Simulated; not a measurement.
## Polymorphs of YRe2

These are results of DFT PBE, scalar-relativistic, plane waves, PAW, not measurements. Settings: cutoff 420 eV, Γ-centred meshes no coarser than 0.19 Å⁻¹ for metals and 0.3 Å⁻¹ for insulators (2π included), Gaussian smearing.

Temperature and zero-point effects are left out. The comparison covers the computed candidates alone. The k mesh leaves about 4 meV/atom of noise in metals. Spin–orbit coupling is left out. No run is spin-polarised.

```json
{"#": "1", "started from": "database cell", "space group": "P6_3/mmc (No. 194)", "atoms": "12", "V (Å³/atom)": "18.8", "ΔE (meV/atom)": "0", "gap on mesh (eV)": "0.00"}
{"#": "2", "started from": "MoSi2 (C11b) type, changed", "space group": "I4/mmm (No. 139)", "atoms": "3", "V (Å³/atom)": "19.1", "ΔE (meV/atom)": "320", "gap on mesh (eV)": "0.00"}
{"#": "3", "started from": "fluorite type", "space group": "Fm-3m (No. 225)", "atoms": "3", "V (Å³/atom)": "21.3", "ΔE (meV/atom)": "2290", "gap on mesh (eV)": "0.00"}
```

The lowest structure: Space group P6_3/mmc (No. 194), hexagonal, a = 5.421 Å, c = 8.850 Å. Y is coordinated by 12 Re at 3.16–3.18 Å and 4 Y at 3.32–3.33 Å; Re on Wyckoff site h (6 atoms of the primitive cell) has 6 Re at 2.64–2.78 Å and 6 Y at 3.16–3.18 Å; Re on Wyckoff site a (2 atoms of the primitive cell) is coordinated by 6 Re at 2.73 Å and 6 Y at 3.18 Å. Its energy against the elements is -0.20 eV/atom. The zero of energy is the lowest elemental structures computed at the same level; no fitted shifts are applied.

```
Y Re
1.0
     5.42112    0.00000    0.00000
    -2.71056    4.69483    0.00000
     0.00000    0.00000    8.84956
Y Re
4 8
Cartesian
  0.0000 3.1299 3.8751
  2.7106 1.5649 4.9744
  2.7106 1.5649 8.2999
  0.0000 3.1299 0.5496
  0.0000 1.6035 6.6372
  -1.3219 3.8931 6.6372
  1.3887 0.8018 2.2124
  2.7106 3.0913 2.2124
  1.3219 3.8931 6.6372
  0.0000 0.0000 0.0000
  4.0325 0.8018 2.2124
  0.0000 0.0000 4.4248
```

The second: Space group I4/mmm (No. 139), tetragonal, a = 3.121 Å, c = 11.785 Å. Y is coordinated by 4 Y at 3.12 Å, 8 Re at 3.18 Å and 2 Re at 3.60 Å; Re has 4 Re at 2.57 Å.

Run times: 7 of the runs behind this (inputs of 2 to 12 atoms) needed 7.2 s to 7.9 min of wall time each (median 34 s), on one thread of various AMD EPYC, Arm Neoverse and Intel Xeon processors (where recorded). Launch command of the longest: `dft run input.yaml --threads 1 --pin off --max-ram 2560MiB --backend cpu --events-out ev --progress --plain --runs-dir out`. Some hosts were shared with other jobs. The program was a development build.
